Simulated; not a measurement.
NbC (Niobocarbide):

```
Nb C
1.0
     0.00000    2.23455    2.23455
     2.23455    0.00000    2.23455
     2.23455    2.23455    0.00000
Nb C
1 1
Cartesian
  0.0000 0.0000 0.0000
  2.2346 2.2346 2.2346
```

```yaml
Program: an electronic-structure code
Task: relaxation of cell and atoms
Functional: HF
Potentials_or_basis: built-in PAW
Cutoff: "420 eV (not typed: the program's choice for these potentials)"
k_mesh: 5 × 5 × 5
Occupations: fermi-dirac, width 0.05 eV
Spin: no spin polarisation
```

At the start: volume 11.16 Å³/atom.

How do energy, volume and symmetry change on relaxing?

It ends after 5 steps and the volume is 11.31 Å³/atom (+1.4 %); space group Fm-3m (No. 225, to 0.05 Å).

Step by step:
```csv
step,energy change (eV),largest force (eV/Å),volume (Å³)
1,0.0000,0.0000,22.32
2,-0.0018,0.0000,22.85
3,-0.0044,0.0000,22.63
4,-0.0044,0.0000,22.62
5,-0.0047,0.0000,22.62
```

Final structure:
```
Nb C
1.0
     0.00000    2.24477    2.24477
     2.24477    0.00000    2.24477
     2.24477    2.24477    0.00000
Nb C
1 1
Direct
  0.00000 0.00000 0.00000
  0.50000 0.50000 0.50000
```

Caveat: the k mesh is coarse (spacing up to 0.49 Å⁻¹), so the values aren't converged, least of all with exact exchange; the plane-wave basis is chosen anew once the cell has moved, so the energies of steps on either side of that aren't comparable; the PAW data sets come from PBE, with cores solved anew for the run's functional, which leaves a small shift of forces and pressure.

Run time: the HF cell relaxation behind this (2 atoms in its input) took 56 s on 2 threads of Intel Xeon Platinum 8259CL (Skylake/Cascade Lake), with a peak memory of 0.69 GiB. The command was `dft run input.yaml --threads 2 --pin off --max-ram 5632MiB --backend cpu --events-out ev --progress --plain --runs-dir out`. The host was shared, so the time is rough. The program was a development build.
